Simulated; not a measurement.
# CuO (Tenorite) (C2/c): notebook

One crystal, CuO (Tenorite), is run at these levels: PBE; tasks: single point.

All numbers are computed with an electronic-structure code; they aren't measurements. Logs are shortened: lines on timing, memory, paths and dates and some standing lists are left out, and cuts for length are marked.

### Step 1. The crystal as given

The structure is monoclinic, space group C2/c (No. 15). The conventional cell has a = 4.684 Å, b = 3.423 Å, c = 5.129 Å, α = 90.00°, β = 99.54°, γ = 90.00°. Cu (site symmetry -1) is surrounded by 4 O at 1.95 to 1.96 Å. Around O (site symmetry 2) lie 4 Cu at 1.95 to 1.96 Å.

### Step 2. Single point, PBE

Input file input.yaml:

```yaml
crystal:
  lattice:
    - [2.34185, -1.7113, 0.0]
    - [2.34185, 1.7113, 0.0]
    - [-0.8500274268, 0.0, 5.0578693947]
  atoms:
    - { symbol: Cu, position: [0.5, 0.0, 0.5] }
    - { symbol: Cu, position: [0.0, 0.5, 0.0] }
    - { symbol: O, position: [0.4184, 0.5816, 0.75] }
    - { symbol: O, position: [0.5816, 0.4184, 0.25] }
hamiltonian:
  xc: pbe
  pseudopotentials: { kind: paw }
kpoints:
  mp_grid: { grid: [10, 10, 5] }
scf:
  occupations: { method: gaussian, width: 0.023 }
output:
  forces: true
  stress: true
  eigenvalues: true
```

Potentials or basis: built-in PAW.

On the command line:

```console
dft run input.yaml --threads 2 --pin off --max-ram 5632MiB --backend cpu --events-out ev --progress --plain --runs-dir out
```

Standard output:

```text
Warning: RAYON_NUM_THREADS=2 ignored (pool sized by the plan → 2); use --threads N
Engine: dft, x86_64-unknown-linux-gnu
Pseudopotentials: kind: paw
Pseudopotential: Cu, paw, valence charge 19, recommended cutoff 420 eV (normal), Cu.paw
Pseudopotential: O, paw, valence charge 6, recommended cutoff 420 eV (normal), O.paw
Functional definition: PBE
  parameter kappa = 0.804
  parameter beta = 0.06672455060314922
  exchange = pbe_x(kappa = kappa, mu = beta*pi^2/3)
  correlation = pbe_c(beta = beta)
Crystal: 4 atoms, lattice volume = 40.540 Å³
Basis set: ecut = 420 eV, 787 PW (Γ), exchange–correlation on 40×40×72 points (8 copies of the dense FFT grid, shifted against one another)
Bands: 30, of which v1, the nominal top of the filled ones, is band 25 counted from 1 (24 counted from 0)
Symmetry: 4 space group operations
Space group: C2/c (ITA 15), of the structure as read, at distance tolerance 3.4e-5 Å
k-points: 141 of 500
Non-local potential: Cu, projectors of the file, l = 0: 3, l = 1: 2, l = 2: 3, l = 3: 1
Non-local potential: O, projectors of the file, l = 0: 2, l = 1: 2, l = 2: 1
PAW form: soft (Blöchl's): semilocal exchange-correlation on the pseudo side does not see the compensation charge
PAW one-centre angular grid: Cu, 590 points (default); XC on 64 Gauss nodes
PAW one-centre angular grid: O, 110 points (default); XC on 64 Gauss nodes
Initial density: superposition of atomic densities (neutral atoms: chi_scale 0, normalization atom), corrected by the library's trained network
Initial wavefunctions: pseudopotential atomic-orbital guess
Functional: x = pbe(κ = 0.804, μ = 0.2195149727645171), c = pbe(β = 0.06672455060314922)
SCF iter   1: F=—  HF=-14382.350832 eV  |F-HF|=—  |Δ(HF+E_count)|=         —  Δρ=5.18e-3  dr2=2.66e-3  ethr=1.77e-3  ⟨swp⟩=5.5  Hψ=14954  notcnv=0
preconditioner: auto → Kerker (q_TF=auto, 2.825 Å⁻¹)  [metal: Δε(μ)=0.008 eV  Ē_g=11.246 eV  σ=0.023 eV  W_gap=0.18  n_scr=20 (ndim 8)  ℏωp=34.0 eV  f_vac=0.000  D(μ)=2.17/eV (n_scr^D=20)]
SCF iter   2: F=—  HF=-14382.350207 eV  |F-HF|=—  |Δ(HF+E_count)|=   6.26e-4  Δρ=2.54e-3  dr2=7.92e-4  ethr=5.32e-6  ⟨swp⟩=2.0  Hψ=8102  notcnv=0  defer=7
SCF iter   3: F=—  HF=-14382.350021 eV  |F-HF|=—  |Δ(HF+E_count)|=   1.86e-4  Δρ=3.89e-4  dr2=4.75e-5  ethr=1.58e-6  ⟨swp⟩=2.9  Hψ=6365  notcnv=0  defer=7
SCF iter   4: F=—  HF=-14382.350036 eV  |F-HF|=—  |Δ(HF+E_count)|=   1.51e-5  Δρ=1.43e-4  dr2=6.93e-6  ethr=9.49e-8  ⟨swp⟩=2.1  Hψ=6511  notcnv=0  defer=7
SCF iter   5: F=—  HF=-14382.350037 eV  |F-HF|=—  |Δ(HF+E_count)|=   9.99e-7  Δρ=7.11e-5  dr2=1.20e-6  ethr=1.39e-8  ⟨swp⟩=2.4  Hψ=6485  notcnv=0  defer=7
SCF iter   6: F=—  HF=-14382.350037 eV  |F-HF|=—  |Δ(HF+E_count)|=   3.08e-8  Δρ=3.63e-5  dr2=3.64e-7  ethr=2.40e-9  ⟨swp⟩=2.0  Hψ=7473  notcnv=0  defer=7
SCF iter   7: F=-14382.350037 eV  HF=-14382.350037 eV  |F-HF|=1.10e-8  |Δ(HF+E_count)|=   7.25e-8  Δρ=8.56e-6  dr2=2.78e-8  ethr=2.00e-10  ⟨swp⟩=5.3  Hψ=17113  notcnv=0
SCF 1 converged in 7 iterations: F = -14382.350037 eV  dr2 = 2.78e-8
SCF converged after 7 iterations
Free energy (F): -14382.350037 eV
Harris-Foulkes:  -14382.350037 eV  (|F-HF|=1.10e-8)
Internal energy: -14382.349359 eV  (E = F + TS)
E sigma→0 (E₀):  -14382.349698 eV
Entropy (-TS):   -0.000678 eV (-0.169 meV/atom)
Fermi energy:    12.248851 eV
--- Per-component energies (eV) ---
  E_band       = -854.288035
  E_kinetic    = 943.174366
  E_local      = -9663.215256  (includes V_loc(G=0)·N_el)
  E_nonlocal   = 879.140169
  E_hartree    = 4186.597356
  E_xc         = -323.943647
  E_vxc        = -415.866588  (∫ρ·V_xc dr)
  E_paw        = -3639.779984  (= ΣΔE_a)
  E_vpaw       = -970.706776  (= ΣTr[D̂ρ^β])
  E_aug_tail   = 0.005569  (compensation charges beyond the density's cutoff)
  E_ewald      = -6764.327933
  E_smearing   = -0.000678  (= −TS)
  E_closure    = -0.000000  (closes the sum)
  Σ components = -14382.350037   (vs F -14382.350037, Δ=0.00e0)
--- Forces (eV/Å), atoms counted from 1 ---
  atom   1  Cu     0.00000000     0.00000000     0.00000000
  atom   2  Cu     0.00000000     0.00000000    -0.00000000
  atom   3  O      0.00000000    -0.26159487    -0.00000000
  atom   4  O      0.00000000     0.26159487     0.00000000
  max |Σ_I F_I| component: 6.31e-30 eV/Å
--- Stress (GPa, compression-positive) ---
        5.459360      -0.000000      -1.282821
       -0.000000       6.904979       0.000000
       -1.282824       0.000000       4.692303
  P = ⅓ Tr σ = 5.6855 GPa (56.855 kbar)
--- Band table (eV; the first three rows and the last of 141) ---
  k-point 0: bands = ["-100.3353", "-100.3347", "-57.8701", "-57.8699", "-57.8380", "-57.8294", "-57.4242", "-57.4237", "-7.7321", "-6.3954", "4.0445", "6.6589", "7.0571", "8.9308", "9.1071", "9.1149", "9.1798", "9.2717", "9.5458", "9.6354", "9.8692", "10.0359", "10.0952", "10.5895", "12.4589", "13.1958", "13.9431", "18.2476", "20.3784", "25.5750"]
  k-point 1: bands = ["-100.3352", "-100.3347", "-57.8701", "-57.8699", "-57.8372", "-57.8302", "-57.4241", "-57.4237", "-7.6243", "-6.5489", "4.4249", "6.7401", "7.0870", "8.3179", "8.5874", "8.6476", "9.2915", "9.4772", "9.7343", "9.7491", "9.9677", "10.1564", "10.3383", "10.4846", "12.4272", "13.0402", "14.4763", "17.6934", "21.2135", "25.6164"]
  k-point 2: bands = ["-100.3351", "-100.3349", "-57.8700", "-57.8699", "-57.8351", "-57.8324", "-57.4240", "-57.4238", "-7.3261", "-6.9189", "5.4521", "6.8418", "6.9460", "7.1361", "8.2110", "8.2702", "9.4501", "9.5434", "9.8128", "9.8807", "9.9390", "10.1522", "10.6085", "10.7213", "12.3981", "12.6699", "15.5810", "16.7065", "22.9210", "24.8660"]
  k-point 140: bands = ["-100.3337", "-100.3336", "-57.8833", "-57.8820", "-57.8342", "-57.8323", "-57.4327", "-57.4319", "-6.3280", "-6.2171", "5.3731", "5.8829", "6.5761", "6.6609", "7.0366", "7.4254", "9.4064", "9.6975", "9.9888", "10.0085", "10.5131", "10.5246", "10.9112", "11.0054", "11.5646", "12.2136", "16.8653", "18.0357", "20.8826", "21.5766"]
```

Wall time 8.5 s (2 threads of Intel Xeon at 2.50GHz (Skylake/Cascade Lake), shared host); peak memory 0.43 GiB.

What came out:

```
Free energy            : -14382.3500 eV
Pressure               : 5.7 GPa
Largest force          : 0.262 eV/Å
Band gap on the k mesh : none (metal or under the smearing width)
```

Forces in eV/Å, atoms in the order of the input:
```
Cu   0.000  0.000  0.000
Cu   0.000  0.000  0.000
O    0.000 -0.262  0.000
O    0.000  0.262  0.000
```

Stress tensor (GPa, compression positive):
```
 5.46  0.00 -1.28
 0.00  6.90  0.00
-1.28  0.00  4.69
```

Levels at points of the mesh, in eV from the Fermi level:
```
             k point  band 21  band 22  band 23  band 24  band 25  band 26  band 27  band 28  band 29  band 30
  (0.00, 0.00, 0.00)    -2.38    -2.21    -2.15    -1.66     0.21     0.95     1.69     6.00     8.13    13.33
 (0.00, -0.50, 0.00)    -2.05    -1.60    -1.51    -1.41     0.01     0.26     4.83     6.27     6.92    11.08
(-0.50, -0.50, 0.00)    -2.13    -2.12    -1.65    -1.21    -0.66     1.07     3.31     7.07     8.46     9.99
```

Caveat: the pressure holds a Pulay correction of +0.7 GPa for the finite cutoff; the run has no spin polarisation; semilocal functionals often make such compounds metallic where correlation or magnetic order opens a gap, which also shifts bond lengths. With open d or f shells a metallic result of PBE can be an artefact of self-interaction; +U or a hybrid may open a gap.

### Step 3. Single point, PBE

input.yaml, as its differences from that of step 2:

```diff
@@ -16,3 +16,3 @@
 scf:
-  occupations: { method: gaussian, width: 0.023 }
+  occupations: { method: gaussian, width: 0.024 }
 output:
```

Potentials or basis: built-in PAW.

On the command line:

```console
dft run input.yaml --threads 2 --pin off --max-ram 5632MiB --backend cpu --events-out ev --progress --plain --runs-dir out
```

It took 8.9 s on 2 threads of Intel Xeon at 2.50GHz (Skylake/Cascade Lake), shared host; peak memory 0.43 GiB.

The run converged. Its results:

```yaml
Free_energy: -14382.3501 eV
Pressure: 5.7 GPa
Largest_force: 0.262 eV/Å
Band_gap_on_the_k_mesh: none (metal or under the smearing width)
```

Forces on the atoms (eV/Å):
```
Cu   0.000  0.000  0.000
Cu   0.000  0.000  0.000
O    0.000 -0.262  0.000
O    0.000  0.262  0.000
```

Stress tensor (GPa, compression positive):
```
 5.46  0.00 -1.28
 0.00  6.91  0.00
-1.28  0.00  4.69
```

Levels at points of the mesh, in eV from the Fermi level:
```
             k point  band 22  band 23  band 24  band 25  band 26  band 27  band 28  band 29
  (0.00, 0.00, 0.00)    -2.21    -2.15    -1.66     0.21     0.95     1.69     6.00     8.13
 (0.00, -0.50, 0.00)    -1.60    -1.51    -1.40     0.01     0.26     4.83     6.27     6.92
(-0.50, -0.50, 0.00)    -2.12    -1.65    -1.21    -0.66     1.07     3.31     7.07     8.46
```

Caveat: the pressure holds a Pulay correction of +0.7 GPa for the finite cutoff; the run has no spin polarisation; semilocal functionals often make such compounds metallic where correlation or magnetic order opens a gap, which also shifts bond lengths. With open d or f shells a metallic result of PBE can be an artefact of self-interaction; +U or a hybrid may open a gap.
